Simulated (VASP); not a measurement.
# CrAgS2 (R3m) in VASP: settings compared, part 2 of 2

VASP 6.6.1. Earlier steps stand in the parts before.

## Step 3: Single point, PBEsol, collinear spin, ferromagnetic start

Input file INCAR:

```
SYSTEM = CrAgS2
PREC     = Accurate       ! precision mode
ENCUT    = 520            ! plane-wave cutoff, eV
EDIFF    = 1E-7           ! SCF threshold, eV
ISMEAR   = -1             ! smearing method
SIGMA    = 0.05           ! smearing width, eV
LREAL    = .False.        ! projectors in reciprocal space
LASPH    = .True.         ! aspherical terms in the spheres
NELM     = 100            ! most SCF steps
ALGO     = Normal         ! electronic algorithm
ISIF     = 2              ! what is computed and relaxed
LWAVE    = .False.        ! write WAVECAR
LCHARG   = .True.         ! write CHGCAR
ISPIN    = 2              ! spin polarisation
MAGMOM   = 0 3 0 0        ! initial moments
LORBIT   = 11             ! projections on sites
LMAXMIX  = 4              ! l up to which the mixer works
GGA      = PS             ! functional
LELF     = .True.         ! ELF
LVHAR    = .True.       
NBANDS   = 30             ! bands
```

Input file KPOINTS:

```
Automatic mesh
0
Gamma
  9 9 9
  0 0 0
```

Input file POSCAR:

```
CrAgS2
1.0
    1.7487000000      1.0096124157      6.8270000000
   -1.7487000000      1.0096124157      6.8270000000
    0.0000000000     -2.0192248315      6.8270000000
Ag Cr S
1 1 2
Direct
    0.8440000000      0.8440000000      0.8440000000
    0.0000000000      0.0000000000      0.0000000000
    0.2659000000      0.2659000000      0.2659000000
    0.7287000000      0.7287000000      0.7287000000
```

Potentials or basis: VASP PAW PBE potentials, release 64 (Ag, Cr_pv, S).

Command:

```console
$ cat potpaw_PBE.64/Ag/POTCAR potpaw_PBE.64/Cr_pv/POTCAR potpaw_PBE.64/S/POTCAR > POTCAR
$ mpirun -np 1 vasp_std > vasp.out
```

OUTCAR:

```text
SYSTEM = CrAgS2
   PREC = Accurate
   ENCUT = 520
   EDIFF = 1E-7
   ISMEAR = -1
   LREAL = .False.
   LASPH = .True.
   NELM = 100
   ISIF = 2
   ISPIN = 2
   LORBIT = 11
   GGA = PS

 ion  position               nearest neighbor table
   1  0.844  0.844  0.844-   4 2.36   3 2.71   3 2.71   3 2.71   2 3.20
   2  0.000  0.000  0.000-   4 2.39   4 2.39   4 2.39   3 2.45   3 2.45   3 2.45   1 3.20
   3  0.266  0.266  0.266-   2 2.45   2 2.45   2 2.45   1 2.71   1 2.71   1 2.71
   4  0.729  0.729  0.729-   1 2.36   2 2.39   2 2.39   2 2.39

  LATTYP: Found a trigonal (rhomboedric) cell.
 ALAT       =     7.1193537572
 COS(alpha) =     0.8793355135

  Lattice vectors:

 A1 = (   1.7487000000,   1.0096124157,   6.8270000000)
 A2 = (  -1.7487000000,   1.0096124157,   6.8270000000)
 A3 = (   0.0000000000,  -2.0192248315,   6.8270000000)

Analysis of symmetry for initial positions (statically):
=====================================================================
 Subroutine PRICEL returns:
 Original cell was already a primitive cell.

 Routine SETGRP: Setting up the symmetry group for a
 trigonal (rhombohedral) supercell.

 Subroutine GETGRP returns: Found  6 space group operations
 (whereof  6 operations were pure point group operations)
 out of a pool of 12 trial point group operations.

The static configuration has the point symmetry C_3v.

Analysis of symmetry for dynamics (positions and initial velocities):
=====================================================================
 Subroutine PRICEL returns:
 Original cell was already a primitive cell.

 Routine SETGRP: Setting up the symmetry group for a
 trigonal (rhombohedral) supercell.

 Subroutine GETGRP returns: Found  6 space group operations
 (whereof  6 operations were pure point group operations)
 out of a pool of 12 trial point group operations.

The dynamic configuration has the point symmetry C_3v.

Analysis of structural, dynamic, and magnetic symmetry:
=====================================================================
 Subroutine PRICEL returns:
 Original cell was already a primitive cell.

 Routine SETGRP: Setting up the symmetry group for a
 trigonal (rhombohedral) supercell.

 Subroutine GETGRP returns: Found  6 space group operations
 (whereof  6 operations were pure point group operations)
 out of a pool of 12 trial point group operations.

The overall configuration has the point symmetry C_3v.

 Subroutine INISYM returns: Found  6 space group operations
 (whereof  6 operations are pure point group operations),
 and found     1 'primitive' translations

----------------------------------------------------------------------------------------

                                     Primitive cell

  volume of cell :      72.3188

  direct lattice vectors                    reciprocal lattice vectors
     1.748700000  1.009612416  6.827000000     0.285926688  0.165079851  0.048825741
    -1.748700000  1.009612416  6.827000000    -0.285926688  0.165079851  0.048825741
     0.000000000 -2.019224831  6.827000000     0.000000000 -0.330159701  0.048825741

  length of vectors
     7.119353757  7.119353757  7.119353757     0.333750477  0.333750477  0.333750477

  position of ions in fractional coordinates (direct lattice)
     0.844000000  0.844000000  0.844000000
     0.000000000  0.000000000  0.000000000
     0.265900000  0.265900000  0.265900000
     0.728700000  0.728700000  0.728700000

  ion indices of the primitive-cell ions
   primitive index   ion index
                 1           1
                 2           2
                 3           3
[... 79 lines left out ...]
   ISIF   =      2    stress and relaxation
   ISYM   =      2    0-nonsym 1-usesym 2-fastsym
   POTIM  = 0.5000    time-step for ionic-motion
   TEBEG  =    0.0;   TEEND  =   0.0 temperature during run
   PSTRESS=    0.0 pullay stress
   NELECT =      35.0000    total number of electrons
   NUPDOWN=      -1.0000    fix difference up-down
   EMIN   =  10.00;   EMAX   =-10.00  energy-range for DOS
   EFERMI =   0.00;   METHOD = LEGACY
   ISMEAR =    -1;   SIGMA  =   0.05  broadening in eV -4-tet -1-fermi 0-gaus
   EFERMI_NEDOS =   21; number of points for ismear=-14 and -15
   IALGO  =     38    algorithm
   IMIX   =      4    mixing-type and parameters
     AMIX     =   0.40;   BMIX     =  1.00
     AMIX_MAG =   1.60;   BMIX_MAG =  1.00
  volume/ion in A,a.u.               =      18.08       122.01
  Fermi-wavevector in a.u.,A,eV,Ry     =   1.285327  2.428917 22.477733  1.652067
  Thomas-Fermi vector in A             =   2.417468
   LORBIT       =     11    0 simple, 1 ext, 2 COOP (PROOUT), +10 PAW based schemes
   GGA     = PS    functional components
   LHFCALC =     F    Hartree Fock is set to
   AEXX    =    0.0000 exact exchange contribution
   IVDW    =     0    specifies the selected vdW correction
   LEPSILON=     F    determine dielectric tensor
   LRPA    =     F    only Hartree local field effects (RPA)
 spin polarized calculation
  energy-cutoff  :      520.00
  volume of cell :       72.32
 maximum number of plane-waves:      1987
 NGX is ok and might be reduce to    54
   NGX = 27   NGY = 27   NGZ = 27

 number of electron      34.9999998 magnetization       2.9998486

 Free energy of the ion-electron system (eV)
  ---------------------------------------------------
  ext. energy  EPLUGINS =         0.00000000
  ---------------------------------------------------
  free energy    TOTEN  =       -24.13175708 eV

  energy without entropy =      -24.13169315  energy(sigma->0) =      -24.13172511

 E-fermi :   6.3542     XC(G=0): -10.8515

 val. band max:        6.0138258373   @ k =  -0.1111   0.1111   0.0000
 cond. band min:       6.6488245943   @ k =  -0.4444  -0.4444   0.1111
 fundamental gap:      0.6349987570
 Fermi energy:         6.3541839590

 spin component 1

 k-point     1 :       0.0000    0.0000    0.0000
  band No.  band energies     occupation
      1     -37.9020      1.00000
      2     -37.8633      1.00000
      3     -37.8633      1.00000
      4      -8.1249      1.00000
      5      -6.6894      1.00000
      6      -0.4411      1.00000
[... 757 lines left out ...]
     28      15.5298      0.00000
     29      16.3842      0.00000

 [... further k-points ...]

 spin component 2

 k-point     1 :       0.0000    0.0000    0.0000
  band No.  band energies     occupation
      1     -35.0709      1.00000
      2     -34.9802      1.00000
      3     -34.9802      1.00000
      4      -8.0531      1.00000
      5      -6.7009      1.00000
      6      -0.1772      1.00000
[... 757 lines left out ...]
     28      15.9992      0.00000
     29      16.5695      0.00000

 [... further k-points ...]

 [bands above 29 left out]

------------------------ aborting loop because EDIFF is reached ----------------------------------------

  FORCE on cell =-STRESS in cart. coord.  units (eV):
  Direction    XX          YY          ZZ          XY          YZ          ZX
  --------------------------------------------------------------------------------------
  -------------------------------------------------------------------------------------
  Total       -1.5376047     -1.5376047     -2.0393621      0.0000000      0.0000000      0.0000000
  in kB      -34.0646665    -34.0646665    -45.1807869      0.0000000      0.0000000      0.0000000
  external PRESSURE =     -37.7700400 kB  Pullay stress =       0.0000000 kB

 VOLUME and BASIS-vectors are now :
 -----------------------------------------------------------------------------
  energy-cutoff  :      520.00
  volume of cell :       72.32
      direct lattice vectors                 reciprocal lattice vectors
     1.748700000  1.009612416  6.827000000     0.285926688  0.165079851  0.048825741
    -1.748700000  1.009612416  6.827000000    -0.285926688  0.165079851  0.048825741
     0.000000000 -2.019224831  6.827000000     0.000000000 -0.330159701  0.048825741

 POSITION                                       TOTAL-FORCE (eV/Angst)
 -----------------------------------------------------------------------------------
      0.00000     -0.00000     17.28596         0.000000     -0.000000      0.424672
      0.00000      0.00000      0.00000         0.000000      0.000000     -0.087694
      0.00000     -0.00000      5.44590         0.000000     -0.000000      0.223114
      0.00000     -0.00000     14.92450         0.000000      0.000000     -0.560092
 -----------------------------------------------------------------------------------
    total drift:                               -0.000000     -0.000000     -0.000236

  FREE ENERGIE OF THE ION-ELECTRON SYSTEM (eV)
  ---------------------------------------------------
  free  energy   TOTEN  =       -24.1317570819 eV

  energy  without entropy=      -24.1316931452  energy(sigma->0) =      -24.13172511

 total charge

# of ion       s       p       d       tot
------------------------------------------
    1        0.331   0.241   9.230   9.802
    2        0.277   6.278   4.093  10.648
    3        1.324   2.359   0.000   3.683
    4        1.319   2.378   0.000   3.697
--------------------------------------------------
tot          3.251  11.256  13.324  27.831

 magnetization (x)

# of ion       s       p       d       tot
------------------------------------------
    1        0.012   0.006   0.000   0.018
    2        0.034   0.035   2.803   2.871
    3        0.000  -0.034   0.000  -0.034
    4       -0.005  -0.073   0.000  -0.078
--------------------------------------------------
tot          0.041  -0.067   2.803   2.777
```

Run time: 18 min. Hardware: 1 thread of Intel Xeon Platinum 8375C at 2.90GHz (Ice Lake), shared host; peak memory 0.69 GiB.

What came out:

```yaml
Free_energy: -24.1318 eV
Pressure: -3.8 GPa
Largest_force: 0.560 eV/Å
Band_gap_on_the_k_mesh: 0.63 eV, indirect (least direct gap 0.78 eV)
Net_moment: 3.00 μB per cell
Site_moments: Ag +0.02; Cr +2.87; S -0.03, -0.08 μB
Valence_electrons_inside_the_program's_atomic_spheres: Ag 9.80; Cr 10.65; S 3.68, 3.70
```

Forces in eV/Å, atoms in the order of the input:
```
Ag   0.000  0.000  0.425
Cr   0.000  0.000 -0.088
S    0.000  0.000  0.223
S    0.000  0.000 -0.560
```

Caveat: the PAW data sets were made with another functional, which shifts forces and pressure a little; an odd mesh through Γ misses points on the zone boundary, where band edges often lie; a cell with one magnetic atom can't hold antiferromagnetic order, which such compounds often take.
